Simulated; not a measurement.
## Two runs on LaP

The cell is the one relaxed in the Materials Project (mp-2384), not relaxed further here; entries there can be hypothetical.

First run: DFT, r2SCAN, all-electron LAPW, scalar-relativistic.

Command: `dft run input.yaml --threads 1 --pin off --max-ram 2048MiB --backend cpu --events-out ev --progress --plain --runs-dir out` The run took 30 s on 1 thread of Arm Neoverse V1 (shared host), peak memory 0.53 GiB.

```yaml
crystal:
  lattice:
    - [0.0, 3.0332503348, 3.0332503348]
    - [3.0332503348, 0.0, 3.0332503348]
    - [3.0332503348, 3.0332503348, 0.0]
  atoms:
    - { symbol: La, position: [0.0, 0.0, 0.0] }
    - { symbol: P, position: [0.5, 0.5, 0.5] }
kpoints:
  mp_grid: { grid: [17, 17, 17] }
scf:
  occupations: { method: fermi_dirac, width: 0.05 }
hamiltonian:
  xc: r2scan
  pseudopotentials: { kind: all_electron, lapw: { basis_error: 0.001 } }
output:
  forces: true
  stress: true
  eigenvalues: true
```

Result: converged; pressure 0.19 GPa; gap on the k mesh 0.11 eV (the mesh can miss the band edges); 7 SCF iterations.

No spin–orbit coupling, which matters for the heavy atoms here.

The input is then changed:

```diff
@@ -11,6 +11,8 @@
 scf:
   occupations: { method: fermi_dirac, width: 0.05 }
+  convergence: { dr2_threshold: 1.0e-09 }
+  mixing: { algorithm: broyden, beta: 0.2 }
 hamiltonian:
-  xc: r2scan
+  xc: pbe
   pseudopotentials: { kind: all_electron, lapw: { basis_error: 0.001 } }
 output:
```

Problem. What does the second run give?

Solution. It converged; pressure -0.47 GPa; no gap on the k mesh; 12 SCF iterations.
